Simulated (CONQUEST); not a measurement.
The system is SrIr2.

```
Ir Sr
1.0
     5.44472    0.00000    0.00000
     0.00000    5.44472    0.00000
     0.00000    0.00000    7.70000
Ir Sr
8 4
Direct
  0.00000 0.25000 0.87500
  0.50000 0.75000 0.37500
  0.25000 0.50000 0.62500
  0.75000 0.00000 0.12500
  0.00000 0.75000 0.87500
  0.50000 0.25000 0.37500
  0.25000 0.00000 0.12500
  0.75000 0.50000 0.62500
  0.00000 0.50000 0.25000
  0.50000 0.00000 0.75000
  0.00000 0.00000 0.50000
  0.50000 0.50000 0.00000
```

```yaml
Program: CONQUEST 1.3
Task: single point
Functional: PBE
Potentials_or_basis: PseudoDojo NC PBE, DZP, grid cutoff 120 Ha
k_mesh: 5 × 5 × 4
Occupations: fermi-dirac, width 0.05 eV
Spin: no spin polarisation
```

On this cell: pressure 5.6 GPa; largest force zero by symmetry; band gap on the k mesh none (metal or under the smearing width).

The same run follows on a disturbed copy (atoms moved at random, drawn with an rms of 0.05 Å):

```
Ir Sr
1.0
     5.44472    0.00000    0.00000
     0.00000    5.44472    0.00000
     0.00000    0.00000    7.70000
Ir Sr
8 4
Cartesian
  2.6929 4.0876 2.8892
  5.4153 1.3652 6.7392
  1.3589 2.7070 4.8146
  4.0813 5.4294 0.9646
  2.7184 1.3962 2.9132
  5.4408 4.1185 6.7632
  1.4054 5.4396 0.9454
  4.1278 2.7172 4.7954
  0.0293 2.7555 1.8929
  2.7517 0.0332 5.7429
  0.0207 0.0449 3.8551
  2.7431 2.7673 0.0051
```

**Question.** What does the disturbed cell give?

**Answer.** The energy (extrapolated to zero smearing) moves by +6.0 meV/atom; pressure 5.9 GPa; largest force 0.426 eV/Å; band gap on the k mesh none (metal or under the smearing width).

Forces on the atoms (eV/Å):
```
Ir   0.305  0.133  0.075
Ir   0.305  0.133  0.075
Ir  -0.033  0.348  0.119
Ir  -0.033  0.348  0.119
Ir   0.178 -0.163 -0.277
Ir   0.178 -0.163 -0.277
Ir  -0.088  0.284  0.075
Ir  -0.088  0.284  0.075
Sr  -0.216 -0.238  0.163
Sr  -0.216 -0.238  0.163
Sr  -0.140 -0.364 -0.172
Sr  -0.140 -0.364 -0.172
```

The forces don't sum to zero, so they hold noise of the program's grid.

Caveats: the box holds several primitive cells, so bands are folded and the points are those of the box's own zone; the basis of atomic orbitals isn't converged, which shifts pressures, moduli and gaps.

Of two timed runs behind this (PBE single point), the shorter took 17 min of wall time and the longer 25 min, on one thread of AMD EPYC 7571. Launch command: `OMP_NUM_THREADS=1 Conquest`. The hosts were shared, so the times are rough.
